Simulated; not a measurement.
The system is ZrO2.

```
CELL_PARAMETERS angstrom
5.42060 0.00000 0.00000
-1.93807 5.06841 0.00000
-1.70992 -2.48582 4.88659
ATOMIC_POSITIONS crystal
Zr 0.50000 0.00000 0.00000
Zr 0.68254 0.81711 0.49966
Zr 0.31746 0.18289 0.50034
O 0.32644 0.82661 0.23045
O 0.87397 0.03165 0.28554
O 0.46460 0.62533 0.71211
O 0.12603 0.96835 0.71446
O 0.53540 0.37467 0.28789
O 0.67356 0.17339 0.76955
```

The cell comes from a database or a generator and needn't be the stable form of this composition.

| Quantity | Value |
| --- | --- |
| Program | unnamed code |
| Task | single point |
| Functional | PBE |
| Potentials or basis | built-in PAW |
| Cutoff | 420 eV (not typed: the program's choice for these potentials) |
| k mesh | 6 × 6 × 6 |
| Occupations | fermi-dirac, width 0.05 eV |
| Spin | no spin polarisation |

On this cell: pressure 2.4 GPa; largest force 0.163 eV/Å; band gap on the k mesh 4.07 eV, indirect (least direct gap 4.45 eV).

The same run follows on a disturbed copy (atoms moved at random, drawn with an rms of 0.05 Å):

```
Zr O
1.0
     5.42060    0.00000    0.00000
    -1.93807    5.06841    0.00000
    -1.70992   -2.48582    4.88659
Zr O
3 6
Direct
  0.50000 0.00394 0.00544
  0.67715 0.80736 0.49267
  0.32367 0.18356 0.50284
  0.33231 0.83079 0.22911
  0.86973 0.03346 0.29094
  0.46390 0.62499 0.71707
  0.14466 0.97635 0.72283
  0.53996 0.37557 0.29180
  0.66870 0.16763 0.76210
```

Problem. What does the disturbed cell give?

Solution. The energy moves by +19.4 meV/atom; pressure 3.8 GPa; largest force 1.699 eV/Å; band gap on the k mesh 4.12 eV, indirect (least direct gap 4.47 eV).

Forces on the atoms (eV/Å):
```
Zr   0.864  0.037 -0.704
Zr   0.283  0.955  0.995
Zr  -0.716 -0.099  0.367
O   -0.502 -0.818 -0.056
O    0.772 -0.058  0.252
O    0.292 -0.069 -0.298
O   -1.480 -0.197 -0.810
O   -0.048  0.110 -0.057
O    0.537  0.139  0.311
```

Stress tensor (GPa, compression positive):
```
 3.22  0.01 -0.89
 0.01  4.66  0.31
-0.89  0.31  3.67
```

A k mesh can miss the band edges.

Of two timed runs behind this (PBE single point; inputs of 9 atoms), the shorter needed 11 s of wall time and the longer 17 s, on 4 threads of Arm Neoverse V1. Launch command: `dft run input.yaml --threads 4 --pin off --max-ram 11264MiB --backend cpu --events-out ev --progress --plain --runs-dir out`. The hosts were shared, and the program was a development build.
